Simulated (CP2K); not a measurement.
A run of CP2K 2026.2 is set up as follows.

Contents of taf3_bands.inp:

```
&GLOBAL
  PROJECT taf3_bands
  RUN_TYPE ENERGY_FORCE
  PRINT_LEVEL LOW
&END GLOBAL
&FORCE_EVAL
  METHOD QS
  STRESS_TENSOR ANALYTICAL
  &DFT
    BASIS_SET_FILE_NAME BASIS_MOLOPT
    POTENTIAL_FILE_NAME GTH_POTENTIALS
    &MGRID
      CUTOFF 850
      REL_CUTOFF 60
      NGRIDS 4
    &END MGRID
    &QS
      METHOD GPW
      EPS_DEFAULT 1.0E-10
    &END QS
    &KPOINTS
      SCHEME MONKHORST-PACK 7 7 7
      GAMMA_CENTERED T
      SYMMETRY T
      SYMMETRY_BACKEND SPGLIB
    &END KPOINTS
    &SCF
      SCF_GUESS ATOMIC
      EPS_SCF 1.0E-6
      MAX_SCF 100
      ADDED_MOS 17
      CHOLESKY OFF
      EPS_EIGVAL 1.0E-7
      &DIAGONALIZATION ON
        ALGORITHM STANDARD
      &END DIAGONALIZATION
      &MIXING ON
        METHOD BROYDEN_MIXING
        ALPHA 0.4
        BETA 1.5
        NBUFFER 8
      &END MIXING
      &SMEAR ON
        METHOD FERMI_DIRAC
        ELECTRONIC_TEMPERATURE 580.23
      &END SMEAR
    &END SCF
    &XC
      &XC_FUNCTIONAL
        &GGA_X_PBE
        &END GGA_X_PBE
        &GGA_C_PBE
        &END GGA_C_PBE
      &END XC_FUNCTIONAL
    &END XC
    &PRINT
      &KPOINTS ON
      &END KPOINTS
      &MULLIKEN ON
      &END MULLIKEN
      &MO ON
        ENERGIES T
        OCCUPATION_NUMBERS T
        &EACH
          QS_SCF 0
        &END EACH
        ADD_LAST NUMERIC
      &END MO
      &BAND_STRUCTURE
        FILE_NAME bands.bs
        ADDED_MOS 4
        &KPOINT_SET
          UNITS B_VECTOR
          NPOINTS 8
          SPECIAL_POINT GAMMA 0.00000000 0.00000000 0.00000000
          SPECIAL_POINT X 0.00000000 0.50000000 0.00000000
          SPECIAL_POINT M 0.50000000 0.50000000 0.00000000
          SPECIAL_POINT GAMMA 0.00000000 0.00000000 0.00000000
          SPECIAL_POINT R 0.50000000 0.50000000 0.50000000
          SPECIAL_POINT X 0.00000000 0.50000000 0.00000000
        &END KPOINT_SET
        &KPOINT_SET
          UNITS B_VECTOR
          NPOINTS 8
          SPECIAL_POINT M 0.50000000 0.50000000 0.00000000
          SPECIAL_POINT R 0.50000000 0.50000000 0.50000000
        &END KPOINT_SET
      &END BAND_STRUCTURE
    &END PRINT
  &END DFT
  &SUBSYS
    &CELL
      ABC 3.9012000000 3.9012000000 3.9012000000
      ALPHA_BETA_GAMMA 90.0000000000 90.0000000000 90.0000000000
      PERIODIC XYZ
    &END CELL
    &COORD
      SCALED
      Ta  0.0000000000 0.0000000000 0.0000000000
      F   0.0000000000 0.0000000000 0.5000000000
      F   0.0000000000 0.5000000000 0.0000000000
      F   0.5000000000 0.0000000000 0.0000000000
    &END COORD
    &KIND Ta
      BASIS_SET DZVP-MOLOPT-SR-GTH-q13
      POTENTIAL GTH-PBE-q13
    &END KIND
    &KIND F
      BASIS_SET DZVP-MOLOPT-SR-GTH-q7
      POTENTIAL GTH-PBE-q7
    &END KIND
    &PRINT
      &ATOMIC_COORDINATES ON
      &END ATOMIC_COORDINATES
      &CELL ON
      &END CELL
    &END PRINT
  &END SUBSYS
  &PRINT
    &FORCES ON
    &END FORCES
    &STRESS_TENSOR ON
    &END STRESS_TENSOR
  &END PRINT
&END FORCE_EVAL
```

Potentials or basis: GTH_POTENTIALS Ta GTH-PBE-q13, F GTH-PBE-q7; DZVP-MOLOPT-SR-GTH basis.

Command:

```console
$ OMP_NUM_THREADS=1 cp2k.psmp -i taf3_bands.inp -o taf3_bands.out
```

(1) What does it give for the pressure?

(2) Predict the band gap on the k mesh.

(3) What does it give for the Mulliken charges?

Answers

(1) 22.1 GPa.

(2) none (metal or under the smearing width).

(3) Ta +0.99; F -0.33 e.

Caveat: spin-orbit coupling is left out, which moves the levels of the heavy elements; the basis of atomic orbitals isn't converged, which shifts pressures, moduli and gaps.

The PBE band structure behind this (4 atoms in its input) took 24 s on one thread of Arm Neoverse V2. The host was shared with other jobs.
